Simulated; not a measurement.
# ¹⁷⁷Hf fingerprints of the forms of Hf₃N₄

All values are calculated (DFT, r2SCAN, plane waves and PAW, scalar-relativistic, 500 eV cutoff), not measured. Q(¹⁷⁷Hf) = 3365 mb, I = 7/2. The cells come from the Materials Project (computed, not necessarily observed phases), with the atoms as given or relaxed (PBE, cell held). Calculated pressures reach 2 GPa in size in them. Spin–orbit coupling is left out, which moves gradients at and beside heavy atoms (Hf) by some per cent and at some sites by far more.

(1) Rank the structures by their largest ¹⁷⁷Hf |C_Q|, smallest first.
A.
Hf3N4
Space group Fd-3m:1 (No. 227); a = 9.0170 Å.

| site | Wyckoff | site symmetry | x | y | z |
| --- | --- | --- | --- | --- | --- |
| Hf1 | 16d | .-3m | 0.3750 | 0.3750 | 0.6250 |
| Hf3 | 8a | -43m | 0.7500 | 0.7500 | 0.2500 |
| N | 32e | .3m | 0.6326 | 0.6326 | 0.8674 |
B.
Hf3N4
Space group I-43d (No. 220); a = 6.7151 Å.

| site | Wyckoff | site symmetry | x | y | z |
| --- | --- | --- | --- | --- | --- |
| Hf | 12b | -4.. | 0.7500 | 0.3750 | 0.5000 |
| N | 16c | .3. | 0.0668 | 0.5668 | 0.9332 |

Results:

(1) A (572 MHz), B (2299 MHz).

Of two timed runs behind this (inputs of 14 atoms), the shorter needed 31 s of wall time and the longer 76 s, on one thread of Arm Neoverse V2 or Intel Xeon 6975P-C (Granite Rapids). The hosts were shared, and the program was a development build.
